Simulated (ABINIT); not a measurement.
P2W, 6 atoms in the cell. The typed cell holds 6 atoms: a = 5.800 Å, b = 5.800 Å, c = 4.973 Å, α = 90.00°, β = 90.00°, γ = 148.33°.  The cell isn't the ideal one: atoms moved at random, drawn with an rms of 0.05 Å.

```yaml
Program: ABINIT 10.8.3 (patched build)
Task: single point
Functional: PBEsol
Potentials_or_basis: JTH PAW PBE v2.0
Cutoff: 544 eV
k_mesh: 9 × 9 × 6
Occupations: fermi-dirac, width 0.05 eV
Spin: no spin polarisation
Fine-grid_cutoff: 1088.46 eV
```

Potentials or basis: JTH PAW PBE v2.0.

Command:

```sh
$ mpirun --bind-to none -np 4 abinit run.abi > log 2>&1
```

Hardware: 4 MPI ranks on Intel(R) Xeon(R) Processor @ 2.50GHz (Skylake/Cascade Lake) (shared host).

How long does it take, and how much memory?

Run time: 13 min on 4 MPI ranks on Intel(R) Xeon(R) Processor @ 2.50GHz (Skylake/Cascade Lake) (shared host), peak memory 1 GiB a rank. Counts: scf iterations 15, mpi ranks 4, k points 244, bands 29, plane waves 2562.
